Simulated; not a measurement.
**YAu: enthalpy against pressure**

YAu, Pm-3m, a = 3.550 Å. The structure is a COD entry; whether it is the stable form wasn't checked. The program: PBEsol, PAW, 420 eV, Γ-centred 12×12×12 mesh on 2 atoms, Gaussian smearing 0.10 eV; no spin polarisation. Cell and atoms are relaxed at each pressure, and no other structure is tried, so the rows at high pressure may lie past a change of phase. y is the enthalpy over the state at zero pressure; there V0 = 22.364 Å³/atom. The pressures are the targets, met within 0.08 GPa.

```tsv
P (GPa)	y (eV/atom)
-3.0	-0.4256
0.0	0.0000
3.0	0.4126
8.0	?
15.0	1.9645
30.0	3.7456
60.0	6.9676
```

Fit y = c1 P + c2 P² + c3 P³ to the other rows, say what c1 and c2 mean, and predict the missing value.

Least squares on the rows shown. y = 0.13884 P − 0.00055659 P² + 2.9671×10⁻⁶ P³. Since dH/dP = V, c1 is V0: 0.13884 eV/GPa × 160.2 = 22.242 Å³ against 22.364; c2 = −V0/(2B0) gives B0 = 125 GPa, where a Birch–Murnaghan fit to the volumes of the same runs (not shown) gives 97 GPa: a cubic over this range folds the higher terms into c2. At P = 8.0 the fit asked for gives 1.0766 eV/atom. The run gave 1.0763 eV/atom, so the fit is 0.0003 eV/atom too high, within the rms miss on the fitted rows (0.0023 eV/atom).

The mesh isn't the same in all rows (12×12×12, 14×14×14). Spin–orbit coupling is left out, which can shift energies with elements as heavy as these.

Run times: 7 of the runs behind this (inputs of 2 atoms) took 3.6 to 15 s of wall time each (median 7.8 s), on one thread of Arm Neoverse V2 or Intel Xeon 6975P-C (Granite Rapids). Among them: PBEsol cell relaxation, 12 s. The hosts were shared, so the times are rough. The program was a development build.
